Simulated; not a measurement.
# EuZnGe

Level of theory: DFT, PBE, scalar-relativistic, collinear spin; plane waves to 420 eV with PAW datasets, Γ-centred 8×8×4 mesh, 0.05 eV Gaussian smearing. The datasets are the program's generated set soft_2.

```
Eu Ge Zn
1.0
     4.33046    0.00000    0.00000
    -2.16523    3.75029    0.00000
     0.00000    0.00000    8.45989
Eu Ge Zn
2 2 2
Direct
  0.00000 0.00000 0.50000
  0.00000 0.00000 0.00000
  0.66667 0.33333 0.25000
  0.33333 0.66667 0.75000
  0.66667 0.33333 0.75000
  0.33333 0.66667 0.25000
```

The chain of runs began from a structure of the Materials Project database, expanded in volume; all values here are this work's own. Such entries can be computed or ordered models and not known phases.

Magnetic state: ferromagnetic, site spin moments Eu 6.77 μB.

**Question.** Which orbitals carry the states at the Fermi level, and how many states are there?

**Answer.** Within 0.1 eV of it: Eu 4f 66 %, Eu 5d 23 %, Ge 4p 10 % (shares among the projected shells). The Fermi level sits on a steep edge: the density of states is 7.2, 3.1 and 2.9 states/eV per cell at −0.1, 0 and +0.1 eV.

Density of states (tetrahedra, averaged over 0.5 eV; states/eV per cell of 6 atoms; energy in eV from the Fermi level; projections on Löwdin-orthogonalised atomic orbitals, summed over sites):

```tsv
E	total	Eu 4f up	Eu 4f down	Ge 4p	Eu 5d up	Eu 5d down
-5.60	0.1	0.0	0.0	0.0	0.0	0.0
-5.10	1.8	0.0	0.0	0.7	0.2	0.2
-4.60	2.1	0.0	0.0	0.8	0.2	0.2
-4.10	1.2	0.0	0.0	0.5	0.1	0.1
-3.60	1.2	0.0	0.0	0.5	0.1	0.1
-3.10	1.3	0.0	0.0	0.6	0.1	0.1
-2.60	2.1	0.0	0.0	1.2	0.2	0.1
-2.10	3.4	0.1	0.0	2.0	0.4	0.3
-1.60	3.6	0.1	0.0	2.1	0.5	0.3
-1.10	5.2	0.4	0.0	3.0	0.7	0.5
-0.60	5.1	2.7	0.0	1.3	0.4	0.5
-0.10	25.8	24.0	0.0	0.5	1.0	0.0
0.40	3.2	0.4	0.0	0.3	1.1	0.9
0.90	2.6	0.1	0.0	0.3	0.7	1.1
1.40	1.7	0.0	0.0	0.2	0.4	0.6
1.90	3.1	0.0	0.1	0.4	0.9	0.4
2.40	3.9	0.0	0.2	0.5	1.0	0.8
2.90	3.5	0.0	0.3	0.4	1.1	0.7
3.40	5.1	0.0	0.7	0.4	1.6	0.9
3.90	7.9	0.0	3.0	0.5	1.9	1.0
4.40	24.6	0.0	18.9	0.5	2.4	1.1
4.90	8.6	0.0	3.2	0.7	1.2	1.6
```

Without a U the 4f levels of Eu lie too near the Fermi level, so their share of the states there, and what hangs on it, is overstated. These numbers lack spin–orbit coupling. The run wasn't fully tested for a lower electronic state. Site moments are of spin, integrated over atomic spheres.

Run time: the run behind this (6 atoms in its input, 3 SCF iterations) took 60 s of wall time on 4 threads of Arm Neoverse V2, with a peak memory of 1.6 GiB. Command: `dft run input.yaml --threads 4 --pin off --max-ram 7168MiB --backend cpu --events-out ev --progress --plain --runs-dir out`. The host was shared, and the program was a development build.
